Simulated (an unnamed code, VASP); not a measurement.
## PtS: VASP beside the unnamed code

Contents of INCAR:

```
PREC = Accurate
ENCUT = 520
EDIFF = 1E-6
ISMEAR = 0
SIGMA = 0.1
LREAL = False
LASPH = True
NELM = 80
ALGO = Normal
ISIF = 2
LWAVE = False
LCHARG = False
GGA = PE
NBANDS = 24
```

File KPOINTS:

```
Automatic mesh
0
Gamma
  6 6 4
```

The input POSCAR:

```
PtS
1.0
    3.4944617300      0.0000000000      0.0000000000
    0.0000000000      3.4944617300      0.0000000000
    0.0000000000      0.0000000000      6.1162938900
Pt S
2 2
Direct
    0.5000000000      0.0000000000      0.5000000000
    0.0000000000      0.5000000000      0.0000000000
    0.0000000000      0.0000000000      0.7500000000
    0.0000000000      0.0000000000      0.2500000000
```

Input for the unnamed code:

```yaml
crystal:
  lattice:
    - [3.49446173, 0.0, 0.0]
    - [0.0, 3.49446173, 0.0]
    - [0.0, 0.0, 6.11629389]
  atoms:
    - { symbol: Pt, position: [0.5, 0.0, 0.5] }
    - { symbol: Pt, position: [0.0, 0.5, 0.0] }
    - { symbol: S, position: [0.0, 0.0, 0.75] }
    - { symbol: S, position: [0.0, 0.0, 0.25] }
basis:
  ecutwfc: 420
kpoints:
  mp_grid: { grid: [6, 6, 4] }
hamiltonian:
  xc: pbe
scf:
  occupations: { method: gaussian, width: 0.1 }
  lower_state_search: "off"
output:
  forces: true
  stress: true
  eigenvalues: true
```

Alike in both runs: task single point; functional PBE; k mesh 6 × 6 × 4; occupations gaussian, width 0.1 eV; no spin polarisation.

```csv
,VASP,unnamed code
version,VASP 6.6.1,unnamed code
potentials or method,"VASP PAW PBE potentials, release 64 (Pt, S)","scalar-relativistic, plane waves, PAW"
plane-wave cutoff (eV),520,420
valence electrons in the cell,32,48
```

VASP gave:

```
gap on the k mesh at the Fermi level (eV)       : 0.40
least direct gap on the mesh (eV)               : 0.40
pressure (GPa)                                  : 2.3
largest component of the traceless stress (GPa) : 0.27
```

Estimate the unnamed code's values.

gap on the k mesh at the Fermi level (eV): 0.46; least direct gap on the mesh (eV): 0.46; pressure (GPa): 2.6; largest component of the traceless stress (GPa): 0.22.

The two sets of potentials don't hold the same shells in valence.

Caveats: spin-orbit coupling is left out, which moves the levels of the heavy elements. A k mesh can miss the band edges.

Run times:

- unnamed code: 6 s of wall time on 1 thread of an Arm Neoverse N1, started by `dft run input.yaml --threads 1 --pin off --max-ram 2560MiB --backend cpu --events-out ev --progress --plain --runs-dir out`.

Each run was timed once on a host shared with other jobs, which can slow it. A time includes anything else that the run computed. The unnamed code was a development build.
